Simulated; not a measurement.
**Field gradients at the nuclei in ZrSe₂**

The cell is a Materials Project structure (computed, not necessarily an observed phase), whose atoms a relaxation with r2SCAN at fixed cell left in place.

```yaml
crystal:
  lattice:
    - [3.81115, 0.00000, 0.00000]
    - [-1.90558, 3.30055, 0.00000]
    - [0.00000, 0.00000, 6.39991]
  atoms:
    - { symbol: Zr, position: [0.00000, 0.00000, 0.00000] }
    - { symbol: Se, position: [0.66667, 0.33333, 0.75588] }
    - { symbol: Se, position: [0.33333, 0.66667, 0.24412] }
```

Sites (sets of like atoms) are named by element and the number of their first atom in this list.

The numbers come from a DFT calculation (r2SCAN, plane waves and PAW, scalar-relativistic, 500 eV cutoff, Γ-centred 10×10×5 k-points, Fermi–Dirac smearing 0.01 eV).

Conventions: |V_zz| ≥ |V_yy| ≥ |V_xx|, η = (V_xx − V_yy)/V_zz, C_Q = eQV_zz/h. Directions are in the Cartesian axes of the cell vectors above, for the atom listed; none is given where the gradient is under 0.02 or η is above 0.95.

```
site  first atom     first shell  V_zz (10²¹ V/m²)     η  direction of V_zz (x, y, z)
  Zr           1  6 Se at 2.70 Å             -1.94  0.00               0.00 0.00 1.00
  Se           2  3 Zr at 2.70 Å             -0.36  0.00               0.00 0.00 1.00
```

An axis of threefold or higher order runs through Zr and Se, so V_zz lies along it and η is zero.

Without spin–orbit coupling (the program notes it for Zr) the gradients can shift by some per cent, and by up to a factor of two, as the program warns. With a gap of 0.8 eV on this mesh, small gradients can still move by 0.1 × 10²¹ V/m² or more as the k-mesh gets denser.

Timing: the run behind this (3 atoms in its input) took 41 s of wall time on one thread of Arm Neoverse V2, with a peak memory of 0.7 GiB. The command was `dft run input.yaml --threads 1 --pin off --max-ram 3072MiB --backend cpu --events-out ev --progress --plain --runs-dir out`. The host was shared with other jobs. The program was a development build.
